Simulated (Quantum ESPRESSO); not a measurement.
# TiTeSe (P3m1) in Quantum ESPRESSO: notebook

The runs below take TiTeSe through band structure, single point, equation of state, with PBEsol, LDA.

All numbers are computed with Quantum ESPRESSO 7.5; they aren't measurements. Logs are shortened: lines on timing, memory, paths and dates and some standing lists are left out, and cuts for length are marked.

### Step 1. The crystal as given

The structure is trigonal, space group P3m1 (No. 156). The conventional cell has a = 3.685 Å, b = 3.685 Å, c = 6.635 Å, α = 90.00°, β = 90.00°, γ = 120.00°. Te (site symmetry 3m) has 3 Ti at 2.79 Å as nearest neighbours. Se (site symmetry 3m) is surrounded by 3 Ti at 2.54 Å. Around Ti (site symmetry 3m) lie 3 Se at 2.54 Å and 3 Te at 2.79 Å.

The cell comes from a database or a generator and needn't be the stable form of this composition.

### Step 2. Band structure, PBEsol

Input file pw.in:

```
&CONTROL
  calculation = 'scf'
  prefix = 'pwscf'
  outdir = './tmp'
  pseudo_dir = './pseudo'
  tprnfor = .true.
  tstress = .true.
  disk_io = 'low'
/
&SYSTEM
  ibrav = 0
  celldm(1) = 8
  nat = 3
  ntyp = 3
  ecutwfc = 45
  ecutrho = 360
  nbnd = 19
  occupations = 'smearing'
  smearing = 'fd'
  degauss = 0.00367493
/
&ELECTRONS
  conv_thr = 6d-10
  electron_maxstep = 120
  mixing_beta = 0.5
/
ATOMIC_SPECIES
Te   127.6000 te_pbesol_v1.uspp.F.UPF
Se    78.9710 se_pbesol_v1.uspp.F.UPF
Ti    47.8670 ti_pbesol_v1.4.uspp.F.UPF
CELL_PARAMETERS alat
  0.8704853108923   0.0000000000000   0.0000000000000
 -0.4352426554461   0.7538623928443   0.0000000000000
  0.0000000000000   0.0000000000000   1.5672326935570
ATOMIC_POSITIONS crystal
Te     0.6666666667    0.3333333333    0.2516679400
Se     0.3333333333    0.6666666667    0.7696176800
Ti     0.0000000000    0.0000000000    0.9787153900
K_POINTS automatic
8 8 4 0 0 0
```

Input file bands.in:

```
&CONTROL
  calculation = 'bands'
  prefix = 'pwscf'
  outdir = './tmp'
  pseudo_dir = './pseudo'
  disk_io = 'low'
  verbosity = 'high'
/
&SYSTEM
  ibrav = 0
  celldm(1) = 8
  nat = 3
  ntyp = 3
  ecutwfc = 45
  ecutrho = 360
  nbnd = 19
  occupations = 'smearing'
  smearing = 'fd'
  degauss = 0.00367493
/
&ELECTRONS
  conv_thr = 1d-08
  electron_maxstep = 120
  mixing_beta = 0.5
  diago_full_acc = .true.
  startingwfc = 'random'
/
ATOMIC_SPECIES
Te   127.6000 te_pbesol_v1.uspp.F.UPF
Se    78.9710 se_pbesol_v1.uspp.F.UPF
Ti    47.8670 ti_pbesol_v1.4.uspp.F.UPF
CELL_PARAMETERS alat
  0.8704853108923   0.0000000000000   0.0000000000000
 -0.4352426554461   0.7538623928443   0.0000000000000
  0.0000000000000   0.0000000000000   1.5672326935570
ATOMIC_POSITIONS crystal
Te     0.6666666667    0.3333333333    0.2516679400
Se     0.3333333333    0.6666666667    0.7696176800
Ti     0.0000000000    0.0000000000    0.9787153900
K_POINTS crystal
60
 0.0000000000  0.0000000000  0.0000000000 1
 0.0625000000  0.0000000000  0.0000000000 1
 0.1250000000  0.0000000000  0.0000000000 1
 0.1875000000  0.0000000000  0.0000000000 1
 0.2500000000  0.0000000000  0.0000000000 1
 0.3125000000  0.0000000000  0.0000000000 1
 0.3750000000  0.0000000000  0.0000000000 1
 0.4375000000  0.0000000000  0.0000000000 1
 0.5000000000  0.0000000000  0.0000000000 1
 0.4583333333  0.0833333333  0.0000000000 1
 0.4166666667  0.1666666667  0.0000000000 1
 0.3750000000  0.2500000000  0.0000000000 1
 0.3333333333  0.3333333333  0.0000000000 1
 0.2962962963  0.2962962963  0.0000000000 1
 0.2592592593  0.2592592593  0.0000000000 1
 0.2222222222  0.2222222222  0.0000000000 1
 0.1851851852  0.1851851852  0.0000000000 1
 0.1481481481  0.1481481481  0.0000000000 1
 0.1111111111  0.1111111111  0.0000000000 1
 0.0740740741  0.0740740741  0.0000000000 1
 0.0370370370  0.0370370370  0.0000000000 1
 0.0000000000  0.0000000000  0.0000000000 1
 0.0000000000  0.0000000000  0.1666666667 1
 0.0000000000  0.0000000000  0.3333333333 1
 0.0000000000  0.0000000000  0.5000000000 1
 0.0555555556  0.0000000000  0.5000000000 1
 0.1111111111  0.0000000000  0.5000000000 1
 0.1666666667  0.0000000000  0.5000000000 1
 0.2222222222  0.0000000000  0.5000000000 1
 0.2777777778  0.0000000000  0.5000000000 1
 0.3333333333  0.0000000000  0.5000000000 1
 0.3888888889  0.0000000000  0.5000000000 1
 0.4444444444  0.0000000000  0.5000000000 1
 0.5000000000  0.0000000000  0.5000000000 1
 0.4666666667  0.0666666667  0.5000000000 1
 0.4333333333  0.1333333333  0.5000000000 1
 0.4000000000  0.2000000000  0.5000000000 1
 0.3666666667  0.2666666667  0.5000000000 1
 0.3333333333  0.3333333333  0.5000000000 1
 0.3030303030  0.3030303030  0.5000000000 1
 0.2727272727  0.2727272727  0.5000000000 1
 0.2424242424  0.2424242424  0.5000000000 1
 0.2121212121  0.2121212121  0.5000000000 1
 0.1818181818  0.1818181818  0.5000000000 1
 0.1515151515  0.1515151515  0.5000000000 1
 0.1212121212  0.1212121212  0.5000000000 1
 0.0909090909  0.0909090909  0.5000000000 1
 0.0606060606  0.0606060606  0.5000000000 1
 0.0303030303  0.0303030303  0.5000000000 1
 0.0000000000  0.0000000000  0.5000000000 1
 0.5000000000  0.0000000000  0.5000000000 1
 0.5000000000  0.0000000000  0.3750000000 1
 0.5000000000  0.0000000000  0.2500000000 1
 0.5000000000  0.0000000000  0.1250000000 1
 0.5000000000  0.0000000000  0.0000000000 1
 0.3333333333  0.3333333333  0.0000000000 1
 0.3333333333  0.3333333333  0.1250000000 1
 0.3333333333  0.3333333333  0.2500000000 1
 0.3333333333  0.3333333333  0.3750000000 1
 0.3333333333  0.3333333333  0.5000000000 1
```

Potentials or basis: GBRV 1.5 PBEsol.

Command:

```sh
> OMP_NUM_THREADS=1 mpirun -n 2 pw.x -nk 2 -in pw.in > pw.out
> OMP_NUM_THREADS=1 mpirun -n 2 pw.x -nk 2 -in bands.in > bands.out
```

pw.out:

```text
This program is part of the open-source Quantum ESPRESSO suite
     for quantum simulation of materials; please cite
         "P. Giannozzi et al., J. Phys.:Condens. Matter 21 395502 (2009);
         "P. Giannozzi et al., J. Phys.:Condens. Matter 29 465901 (2017);
         "P. Giannozzi et al., J. Chem. Phys. 152 154105 (2020);
     in publications or presentations arising from this work. More details at

     Message from routine setup:
     using ibrav=0 with symmetry is DISCOURAGED, use correct ibrav instead

     K-points division:     npool     =       2
     Subspace diagonalization in iterative solution of the eigenvalue problem:
     a serial algorithm will be used

     G-vector sticks info
     --------------------
     sticks:   dense  smooth     PW     G-vecs:    dense   smooth      PW
     Sum        1201     595    187                60735    21467    3503

     Using Slab Decomposition

     bravais-lattice index     =            0
     lattice parameter (alat)  =       8.0000  a.u.
     unit-cell volume          =     526.5710 (a.u.)^3
     number of atoms/cell      =            3
     number of atomic types    =            3
     number of electrons       =        24.00
     number of Kohn-Sham states=           19
     kinetic-energy cutoff     =      45.0000  Ry
     charge density cutoff     =     360.0000  Ry
     scf convergence threshold =      6.0E-10
     mixing beta               =       0.5000
     number of iterations used =            8  plain     mixing
     Exchange-correlation= SLA  PW   PSX  PSC
                           (   1   4  10   8   0   0   0)

     celldm(1)=   8.000000  celldm(2)=   0.000000  celldm(3)=   0.000000
     celldm(4)=   0.000000  celldm(5)=   0.000000  celldm(6)=   0.000000

     crystal axes: (cart. coord. in units of alat)
               a(1) = (   0.870485   0.000000   0.000000 )
               a(2) = (  -0.435243   0.753862   0.000000 )
               a(3) = (   0.000000   0.000000   1.567233 )

     reciprocal axes: (cart. coord. in units 2 pi/alat)
               b(1) = (  1.148784  0.663251 -0.000000 )
               b(2) = (  0.000000  1.326502  0.000000 )
               b(3) = (  0.000000 -0.000000  0.638067 )

     PseudoPot. # 1 for Te read from file:
     te_pbesol_v1.uspp.F.UPF
     Pseudo is Ultrasoft + core correction, Zval =  6.0
     Generated by new atomic code, or converted to UPF format
     Using radial grid of  891 points,  5 beta functions with:
                l(1) =   0
                l(2) =   0
                l(3) =   1
                l(4) =   1
                l(5) =   2
     Q(r) pseudized with  6 coefficients,  rinner =    1.800   1.800   1.800
                                                       1.800   1.800

     PseudoPot. # 2 for Se read from file:
     se_pbesol_v1.uspp.F.UPF
     Pseudo is Ultrasoft + core correction, Zval =  6.0
     Generated by new atomic code, or converted to UPF format
     Using radial grid of  877 points,  6 beta functions with:
                l(1) =   0
[... 23 lines left out ...]
     Te                6.00   127.60000     Te( 1.00)
     Se                6.00    78.97100     Se( 1.00)
     Ti               12.00    47.86700     Ti( 1.00)

      6 Sym. Ops. (no inversion) found

   Cartesian axes

     site n.     atom                  positions (alat units)
         1        Te     tau(   1) = (   0.4352427   0.2512875   0.3944222  )
         2        Se     tau(   2) = (  -0.0000000   0.5025749   1.2061700  )
         3        Ti     tau(   3) = (   0.0000000   0.0000000   1.5338748  )

     number of k points=    35  Fermi-Dirac smearing, width (Ry)=  0.0037
                       cart. coord. in units 2pi/alat
        k(    1) = (   0.0000000   0.0000000   0.0000000), wk =   0.0078125
        k(    2) = (   0.0000000   0.0000000   0.1595168), wk =   0.0156250
        k(    3) = (   0.0000000   0.0000000  -0.3190337), wk =   0.0078125
        k(    4) = (   0.0000000   0.1658128   0.0000000), wk =   0.0468750
        k(    5) = (   0.0000000   0.1658128   0.1595168), wk =   0.0468750
        k(    6) = (   0.0000000   0.1658128  -0.3190337), wk =   0.0468750
[... 27 lines left out ...]
        k(   34) = (  -0.1435981  -0.4145319   0.1595168), wk =   0.0937500
        k(   35) = (  -0.1435981  -0.5803446   0.1595168), wk =   0.0937500

     Dense  grid:    60735 G-vectors     FFT dimensions: (  45,  45,  75)

     Smooth grid:    21467 G-vectors     FFT dimensions: (  30,  30,  54)

     Check: negative core charge=   -0.000003

     Initial potential from superposition of free atoms

     starting charge      22.9997, renormalised to      24.0000

     negative rho (up, down):  9.898E-04 0.000E+00
     Starting wfcs are   18 randomized atomic wfcs +    1 random wfcs

     Self-consistent Calculation

     iteration #  1     ecut=    45.00 Ry     beta= 0.50
     Davidson diagonalization with overlap
     ethr =  1.00E-02,  avg # of iterations =  4.5

     negative rho (up, down):  7.146E-04 0.000E+00
[... 94 lines left out ...]
     iteration # 12     ecut=    45.00 Ry     beta= 0.50
     Davidson diagonalization with overlap
     ethr =  5.48E-12,  avg # of iterations =  4.1

     negative rho (up, down):  6.688E-04 0.000E+00

     End of self-consistent calculation

          k = 0.0000 0.0000 0.0000 (  2697 PWs)   bands (ev):

   -50.4149 -26.7583 -26.7583 -26.7311  -6.4894  -4.5591   1.9665   4.6175
     4.6175   6.4827   7.3129   7.3129   7.7960   7.8712   7.8712  10.3017
    10.3017  11.4561  13.0048
[... 75 lines left out ...]
   -50.4105 -26.8170 -26.7717 -26.7187  -5.5867  -3.4194   1.8988   2.8150
     4.2902   4.5321   5.1334   6.1071   6.9973   8.1023   8.3752   9.9639
    10.0882  11.5567  12.4551

          k = 0.0000-0.6633-0.3190 (  2696 PWs)   bands (ev):

   -50.4105 -26.8170 -26.7717 -26.7187  -5.5858  -3.4136   1.8756   2.6102
     4.4036   4.5034   5.5115   6.1855   6.8926   8.1037   8.3602   9.9251
    10.3033  11.2937  11.9620

          k = 0.1436 0.2487 0.0000 (  2697 PWs)   bands (ev):
[... 103 lines left out ...]
   -50.4111 -26.8085 -26.7698 -26.7205  -5.7255  -3.6685   2.3464   3.0677
     3.9258   4.5681   5.7156   6.1816   6.9844   8.1681   8.4838   9.5109
    10.0175  11.9632  12.4554

          k =-0.1436-0.4145 0.1595 (  2689 PWs)   bands (ev):

   -50.4116 -26.7993 -26.7715 -26.7218  -5.8202  -3.8348   2.7771   3.3914
     3.9062   4.4369   5.5528   5.9002   7.3428   8.1774   8.4959   9.1936
     9.9255  12.8711  13.8117

          k =-0.1436-0.5803 0.1595 (  2671 PWs)   bands (ev):

   -50.4105 -26.8123 -26.7764 -26.7187  -5.5929  -3.4254   2.1644   2.9131
     4.1335   4.3472   5.2869   5.3982   7.3683   8.1726   8.3689   9.3832
     9.9822  12.1702  13.3974

     the Fermi energy is     6.9585 ev

!    total energy              =    -189.08684029 Ry
     estimated scf accuracy    <          6.0E-12 Ry
     smearing contrib. (-TS)   =      -0.00069413 Ry
     internal energy E=F+TS    =    -189.08614616 Ry

     The total energy is F=E-TS. E is the sum of the following terms:
     one-electron contribution =     -93.47959352 Ry
     hartree contribution      =      53.91831822 Ry
     xc contribution           =     -61.62213724 Ry
     ewald contribution        =     -87.90273362 Ry

     convergence has been achieved in  12 iterations

     negative rho (up, down):  6.688E-04 0.000E+00

     Forces acting on atoms (cartesian axes, Ry/au):

     atom    1 type  1   force =     0.00000000    0.00000000    0.00006664
     atom    2 type  2   force =     0.00000000   -0.00000000    0.00346752
     atom    3 type  3   force =     0.00000000    0.00000000   -0.00353415

     Total force =     0.004952     Total SCF correction =     0.000005

     Computing stress (Cartesian axis) and pressure

     negative rho (up, down):  6.688E-04 0.000E+00
          total   stress  (Ry/bohr**3)                   (kbar)     P=      -26.16
  -0.00021871   0.00000000   0.00000000          -32.17        0.00        0.00
   0.00000000  -0.00021871   0.00000000            0.00      -32.17        0.00
   0.00000000   0.00000000  -0.00009601            0.00        0.00      -14.12

=------------------------------------------------------------------------------=
   JOB DONE.
=------------------------------------------------------------------------------=
```

Wall time 95 s (2 MPI ranks of Arm Neoverse V1, shared host); peak memory 0.36 GiB.

Results:

- Free energy: -2572.6575 eV
- Pressure: -2.6 GPa
- Largest force: 0.091 eV/Å
- Band gap on the k mesh: none (metal or under the smearing width)

Forces on the atoms (eV/Å):
```
Te   0.000  0.000  0.002
Se   0.000  0.000  0.089
Ti   0.000  0.000 -0.091
```

Levels at the corners of the path, in eV from the Fermi level:
```csv
point,band 8,band 9,band 10,band 11,band 12,band 13,band 14,band 15,band 16,band 17
Γ,-2.34,-2.34,-0.48,0.35,0.35,0.84,0.91,0.91,3.34,3.34
M,-3.90,-2.77,-2.40,-2.22,-0.93,0.10,1.14,1.43,2.74,3.30
K,-3.99,-3.71,-2.58,-2.53,-2.13,0.91,1.21,1.41,2.09,2.63
Γ,-2.34,-2.34,-0.48,0.35,0.35,0.84,0.91,0.91,3.34,3.34
A,-2.39,-2.32,-2.32,0.35,0.35,0.80,0.80,1.11,3.53,3.53
L,-4.35,-2.55,-2.46,-1.45,-0.77,-0.07,1.15,1.40,2.97,3.34
H,-4.01,-3.91,-3.00,-2.00,-1.91,0.89,1.04,1.08,2.54,3.38
A,-2.39,-2.32,-2.32,0.35,0.35,0.80,0.80,1.11,3.53,3.53
L,-4.35,-2.55,-2.46,-1.45,-0.77,-0.07,1.15,1.40,2.97,3.34
M,-3.90,-2.77,-2.40,-2.22,-0.93,0.10,1.14,1.43,2.74,3.30
K,-3.99,-3.71,-2.58,-2.53,-2.13,0.91,1.21,1.41,2.09,2.63
H,-4.01,-3.91,-3.00,-2.00,-1.91,0.89,1.04,1.08,2.54,3.38
```

Caveat: spin-orbit coupling is left out, which moves the levels of the heavy elements; this functional lacks dispersion, which binds the layers, so the pressure and a relaxed spacing across them are unreliable.

### Step 3. Single point, LDA, 24.45 Å³/atom

Input file pw.in:

```
&CONTROL
  calculation = 'scf'
  prefix = 'pwscf'
  outdir = './tmp'
  pseudo_dir = './pseudo'
  tprnfor = .true.
  tstress = .true.
  disk_io = 'nowf'
/
&SYSTEM
  ibrav = 0
  nat = 3
  ntyp = 3
  ecutwfc = 45
  ecutrho = 360
  nbnd = 19
  occupations = 'smearing'
  smearing = 'fd'
  degauss = 0.00367493
/
&ELECTRONS
  conv_thr = 6d-10
  electron_maxstep = 120
  mixing_beta = 0.5
/
ATOMIC_SPECIES
Te   127.6000 te_lda_v1.uspp.F.UPF
Se    78.9710 se_lda_v1.uspp.F.UPF
Ti    47.8670 ti_lda_v1.4.uspp.F.UPF
CELL_PARAMETERS angstrom
   3.6099001110    0.0000000000    0.0000000000
  -1.8049500555    3.1262652012    0.0000000000
   0.0000000000    0.0000000000    6.4993095274
ATOMIC_POSITIONS crystal
Te     0.6666666667    0.3333333333    0.2516679400
Se     0.3333333333    0.6666666667    0.7696176800
Ti     0.0000000000    0.0000000000    0.9787153900
K_POINTS automatic
8 8 4 0 0 0
```

Potentials or basis: GBRV 1.5 LDA.

Command:

```sh
> OMP_NUM_THREADS=1 mpirun -n 2 pw.x -nk 2 -in pw.in > pw.out
```

It took 29 s on 2 MPI ranks of Arm Neoverse V1, shared host; peak memory 0.34 GiB.

It converged, with:

```
Free energy            : -2573.8495 eV
Pressure               : -0.4 GPa
Largest force          : 0.460 eV/Å
Band gap on the k mesh : none (metal or under the smearing width)
```

### Step 4. Single point, LDA, 24.97 Å³/atom

Edit pw.in of step 3 so:

```diff
@@ -30,5 +30,5 @@
 CELL_PARAMETERS angstrom
-   3.6099001110    0.0000000000    0.0000000000
-  -1.8049500555    3.1262652012    0.0000000000
-   0.0000000000    0.0000000000    6.4993095274
+   3.6353227804    0.0000000000    0.0000000000
+  -1.8176613902    3.1482818788    0.0000000000
+   0.0000000000    0.0000000000    6.5450808208
 ATOMIC_POSITIONS crystal
```

Command:

```sh
> OMP_NUM_THREADS=1 mpirun -n 2 pw.x -nk 2 -in pw.in > pw.out
```

Wall time 29 s (2 MPI ranks of Arm Neoverse V1, shared host); peak memory 0.34 GiB.

It converged, with:

```yaml
Free_energy: -2573.8385 eV
Pressure: -1.9 GPa
Largest_force: 0.238 eV/Å
Band_gap_on_the_k_mesh: none (metal or under the smearing width)
```

(Part 1 of 2 ends here.)
